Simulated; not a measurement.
Crystal: BiTe3.

```xyz
4
Lattice="2.1584 1.2462 8.2915 -2.1584 1.2462 8.2915 0.0000 -2.4923 8.2915" Properties=species:S:1:pos:R:3 pbc="T T T"
Bi    0.0000    0.0000   15.1097
Te    0.0000    0.0000    4.8461
Te    0.0000    0.0000    0.5652
Te    0.0000    0.0000   19.3157
```

The cell comes from a database or a generator and needn't be the stable form of this composition.

Base run:

- Program: an electronic-structure code
- Functional: LDA
- Potentials or basis: built-in PAW
- Cutoff: 420 eV (not typed: the program's choice for these potentials)
- k mesh: 7 × 7 × 7
- Occupations: fermi-dirac, width 0.05 eV
- Spin: no spin polarisation

Its results: band gap on the k mesh none (metal or under the smearing width); pressure -3.5 GPa; largest force 0.118 eV/Å.

Q: The run is repeated on the same cell with these changes: functional from LDA to r2SCAN; cutoff from 420 eV (not typed: the program's choice for these potentials) to 500 eV (not typed: the program's choice for these potentials). What comes out?

A: Band gap on the k mesh none (metal or under the smearing width); pressure -0.7 GPa; largest force 0.207 eV/Å.

Caveats: spin-orbit coupling is left out, which moves the levels of the heavy elements; the PAW data sets come from PBE, with cores solved anew for the run's functional, which leaves a small shift of forces and pressure.

Wall-clock times with 4 atoms in the input: LDA band structure, 54 s; r2SCAN band structure, 61 s. They ran on 2 threads of Arm Neoverse V2. Launch command: `dft run input.yaml --threads 2 --pin off --max-ram 5632MiB --backend cpu --events-out ev --progress --plain --runs-dir out`. The times give a sense of scale, and aren't a controlled comparison. The hosts were shared, and the program was a development build.
